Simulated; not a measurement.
## Na-23 fingerprints of the forms of Na₂CO₃

Computed with an electronic-structure code: DFT, r2SCAN, plane waves and PAW, scalar-relativistic, 500 eV cutoff. Q(Na-23) = 104.0 mb, I = 3/2. The cells come from the COD and the Materials Project (computed, not necessarily observed phases), with the atoms as given or relaxed (PBE, cell held). Forces reach 0.4 eV/Å in them. Spin–orbit coupling is left out.

(1) Rank the structures by their largest Na-23 |C_Q|, smallest first.
A.
Na2CO3
Space group C2/m (No. 12); a = 8.8980, b = 5.2370, c = 5.9960 Å, β = 101.87°.

```csv
site,Wyckoff,site symmetry,x,y,z
Na1,2a,2/m,0.0000,0.0000,0.0000
Na2,2c,2/m,0.0000,0.0000,0.5000
Na3,4i,m,0.6701,0.0000,0.7439
C,4i,m,0.6651,0.0000,0.2496
O7,8j,1,0.6022,0.7866,0.2897
O11,4i,m,0.7901,0.0000,0.1712
```
B.
Na2CO3
Space group P6_3/mmc (No. 194); a = 5.2106, c = 6.0727 Å, γ = 120.00°.

```
site  Wyckoff  site symmetry       x       y       z
 Na1       2c           -6m2  0.3333  0.6667  0.2500
 Na3       2a           -3m.  0.0000  0.0000  0.5000
   C       2d           -6m2  0.6667  0.3333  0.2500
   O       6h            mm2  0.8096  0.6193  0.2500
```

## Answers

(1) A (2.15 MHz), B (5.13 MHz).

Of two timed runs behind this (inputs of 12 atoms), the shorter needed 10 s of wall time and the longer 36 s, on one thread of Arm Neoverse V1 or Intel Xeon 6975P-C (Granite Rapids). Launch command: `dft run input.yaml --threads 1 --pin off --max-ram 2560MiB --backend cpu --events-out ev --progress --plain --runs-dir out`. The hosts were shared, and the program was a development build.
